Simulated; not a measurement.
Take a crystal in which Cu has been replaced by Au on all its sites, with the cell rescaled by a rough guess (in some cases also distorted within its space group) and nothing relaxed:

```cif
data_structure
_symmetry_space_group_name_H-M 'P 1'
_symmetry_Int_Tables_number 1
_cell_length_a 3.8635
_cell_length_b 3.8635
_cell_length_c 3.8238
_cell_angle_alpha 90.000
_cell_angle_beta 90.000
_cell_angle_gamma 90.000
_cell_volume 57.08
loop_
_atom_site_label
_atom_site_type_symbol
_atom_site_fract_x
_atom_site_fract_y
_atom_site_fract_z
_atom_site_occupancy
Au1 Au 0.00000 0.50000 0.50000 1
Au2 Au 0.50000 0.00000 0.50000 1
Au3 Au 0.50000 0.50000 0.00000 1
Pd1 Pd 0.00000 0.00000 0.00000 1
```

The calculation used DFT PBE, scalar-relativistic, plane waves, PAW.

Cutoff 420 eV; k points 12×12×12 on the computed 4-atom cell (Γ-centred); Gaussian smearing, width 0.10 eV; no spin polarisation.

(1) Will this cell want to expand or contract, and how hard?

(2) Is it a metal on this mesh?

(3) What is its energy against the elements in their standard states?

Spin-orbit coupling is left out, which matters for the bands of heavy elements.

## Answers

(1) The pressure is 47.6 GPa (positive in compression), so the cell would expand.

(2) Yes, a band crosses the Fermi level.

(3) +0.281 eV/atom at this unrelaxed geometry, with the elements in the same functional.

Time and hardware: 3 timed runs behind this took 4.8 to 39 s of wall time each, on one thread (processor not recorded). Of these: PBE single point, 39 s. Launch command of the longest: `dft run input.yaml --threads 1 --pin off --max-ram 1331MiB --backend cpu --events-out ev --progress --plain --runs-dir out`. The program was a development build.
